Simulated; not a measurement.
# SnSeS: stable or not

It was relaxed at this level from a Materials Project cell.

Theory: DFT PBE, scalar-relativistic, plane waves, PAW. Plane waves to 420 eV, a 12×12×4 mesh through Γ for the 3-atom cell and 0.02 eV Gaussian smearing; no spin polarisation.

```
Sn Se S
1.0
     3.78807    0.00000    0.00000
    -1.89404    3.28057    0.00000
     0.00000    0.00000    6.91021
Sn Se S
1 1 1
Direct
  0.33333 0.66667 0.00725
  0.00000 0.00000 0.77409
  0.66667 0.33333 0.21866
```

Formation energies are uncorrected and refer to the elements' standard structures at the same level. The references include grey tin.

Question: These tests were run: energy against the elements; phonons on a 2×2×1 q mesh. What do they show?

Answer:

```json
{"test": "energy against the elements", "result": "−0.350 eV/atom"}
{"test": "phonons on a 2×2×1 q mesh", "result": "no imaginary mode on the mesh"}
```

It fails none of these tests. Competing phases weren't compared here.

Weakly bound directions are ill-defined at this level, which has no dispersion term. The reference forms of S and Se are held partly by dispersion forces, which this level lacks. The run for the phonons used a 12×12×4 k mesh.

Wall-clock times, where recorded: PBE single point (3 atoms), 1.9 s; PBE cell relaxation (2 runs, 3 atoms), 13 to 57 s each; PBE phonon run, 5.8 min. They ran on one thread of Intel Xeon 6975P-C (Granite Rapids). Each time covers all that its run computed. The hosts were shared with other jobs. The program was a development build.
